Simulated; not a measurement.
The system is TlCl.

```xyz
2
Lattice="3.8340 0.0000 0.0000 0.0000 3.8340 0.0000 0.0000 0.0000 3.8340" Properties=species:S:1:pos:R:3 pbc="T T T"
Tl    0.0000    0.0000    0.0000
Cl    1.9170    1.9170    1.9170
```

Base run:

```yaml
Program: an electronic-structure code
Functional: r2SCAN0
Potentials_or_basis: built-in PAW
Cutoff: "500 eV (not typed: the program's choice for these potentials)"
k_mesh: 4 × 4 × 4
Occupations: fermi-dirac, width 0.05 eV
Spin: no spin polarisation
```

Its results: band gap on the k mesh 3.79 eV, direct; pressure 0.3 GPa.

Problem. The run is repeated on the same cell with these changes: functional from r2SCAN0 to HF; cutoff from 500 eV (not typed: the program's choice for these potentials) to 420 eV (not typed: the program's choice for these potentials). What comes out?

Solution. Band gap on the k mesh 8.24 eV, direct; pressure 6.2 GPa.

Caveats: spin-orbit coupling is left out, which as a rule narrows the gap of such compounds by several tenths of an eV; the PAW data sets come from PBE, with cores solved anew for the run's functional, which leaves a small shift of forces and pressure; the thresholds are loose for stress.

Wall time of the runs with 2 atoms in the input: r2SCAN0 band structure, 3.1 min; HF band structure, 4.2 min. They ran on 2 threads of Intel Xeon at 2.5 GHz (Skylake/Cascade Lake). The times give a sense of scale, and aren't a controlled comparison. The hosts were shared with other jobs. The program was a development build.
